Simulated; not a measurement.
Crystal: ThH2.

```
CELL_PARAMETERS angstrom
-2.05000 2.05000 2.51500
2.05000 -2.05000 2.51500
2.05000 2.05000 -2.51500
ATOMIC_POSITIONS crystal
Th 0.00000 0.00000 0.00000
H 0.25000 0.75000 0.50000
H 0.75000 0.25000 0.50000
```

Base run:

| Item | Value |
| --- | --- |
| Program | unnamed code |
| Functional | PBE |
| Potentials or basis | built-in PAW |
| Cutoff | 420 eV (not typed: the program's choice for these potentials) |
| k mesh | 9 × 9 × 9 |
| Occupations | fermi-dirac, width 0.05 eV |
| Spin | no spin polarisation |

Its results: band gap on the k mesh none (metal or under the smearing width); pressure -3.3 GPa.

Q: The run is repeated on the same cell with these changes: functional from PBE to revPBE. What comes out?

A: Band gap on the k mesh none (metal or under the smearing width); pressure -2.3 GPa.

revPBE binds less tightly than PBE, so the same cell stands under more pressure.

Caveats: spin-orbit coupling is left out, which moves the levels of the heavy elements; the PAW data sets come from PBE, with cores solved anew for the run's functional, which leaves a small shift of forces and pressure (some runs).

Wall-clock times with 3 atoms in the input: PBE band structure, 2.4 s; revPBE band structure, 2.6 s. They ran on 2 threads of Arm Neoverse V1. The times give a sense of scale, and aren't a controlled comparison. The hosts were shared with other jobs. The program was a development build.
